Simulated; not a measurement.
A run of the program is set up as follows.

File input.yaml:

```yaml
crystal:
  lattice:
    - [4.6554375016, 0.0, 0.0]
    - [-2.3277187508, 4.0317271421, 0.0]
    - [0.0, 0.0, 10.42318864]
  atoms:
    - { symbol: Hg, position: [0.68385847, 0.0, 0.3333333333] }
    - { symbol: Hg, position: [0.0, 0.68385847, 0.6666666667] }
    - { symbol: Hg, position: [0.31614153, 0.31614153, 0.0] }
    - { symbol: Te, position: [0.51442905, 0.0, 0.8333333333] }
    - { symbol: Te, position: [0.0, 0.51442905, 0.1666666667] }
    - { symbol: Te, position: [0.48557095, 0.48557095, 0.5] }
hamiltonian:
  xc: pbe
  pseudopotentials: { kind: paw }
kpoints:
  mp_grid: { grid: [7, 7, 3] }
scf:
  occupations: { method: fermi_dirac, width: 0.05 }
output:
  forces: true
  stress: true
  eigenvalues: true
```

Potentials or basis: built-in PAW.

Command:

```console
$ dft run input.yaml --threads 2 --pin off --max-ram 5120MiB --backend cpu --events-out ev --progress --plain --runs-dir out
```

Problem. Predict the band gap on the k mesh.

Solution. 0.67 eV, indirect (least direct gap 0.82 eV).

Problem. Predict the largest force.

Solution. 0.146 eV/Å.

Problem. Predict the pressure.

Solution. 1.0 GPa.

Stress tensor (GPa, compression positive):
```
1.09 0.00 0.00
0.00 1.09 0.00
0.00 0.00 0.97
```

Caveat: odd divisions of the mesh miss points on the zone boundary, where band edges often lie, so the gap on the mesh can be too wide; spin-orbit coupling is left out, which moves the levels of the heavy elements. Expect the measured gap to be larger: semilocal functionals such as PBE lack the derivative discontinuity.

Time and hardware: the PBE single point behind this (6 atoms in its input) took 8.8 s on 2 threads of Intel Xeon at 2.7 GHz, with a peak memory of 0.56 GiB. The host was shared, and the program was a development build.
